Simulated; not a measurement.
## Straining SrC2

Theory: DFT PBE, scalar-relativistic, plane waves, PAW. (420 eV cutoff, 8×8×4 k-mesh, Gaussian smearing of 0.02 eV, no spin polarisation)

Reference structure (relaxed):

```xyz
6
Lattice="4.1232 0.0000 0.0000 0.0000 4.1232 0.0000 0.0000 0.0000 6.8057" Properties=species:S:1:pos:R:3 pbc="T T T"
Sr    0.0000    0.0000    0.0000
Sr    2.0616    2.0616    3.4029
C     0.0000    0.0000    2.7723
C     2.0616    2.0616    0.6306
C     2.0616    2.0616    6.1752
C     0.0000    0.0000    4.0334
```

Deformation: uniaxial strain along a, with the lengths of b and c and the atoms relaxed and the angles held, all within the symmetry that the strain leaves. Energies are extrapolated to zero smearing. Stress is positive in compression, on the Cartesian axes of the cell above. Gaps are Kohn–Sham gaps over the whole zone.

Strains computed: -6.0, -4.0, -2.0, +2.0, +4.0, +6.0 %.

**Question.** At which strain does the energy stand 17.0 meV/atom over the relaxed crystal with σxx = 4.78, σyy = 0.01, σzz = -0.01 GPa?

**Answer.** -6.0 %. The gap there is 1.55 eV against 1.69 unstrained.

Time and hardware: 14 of the runs behind this (inputs of 6 atoms) took 5.6 to 88 s of wall time each (median 30 s), on one thread (processor not recorded). Among them: PBE single point, 5.6 s; PBE cell relaxation (6 runs), 56 to 88 s each. The times give a sense of scale, and aren't a controlled comparison. The program was a development build.
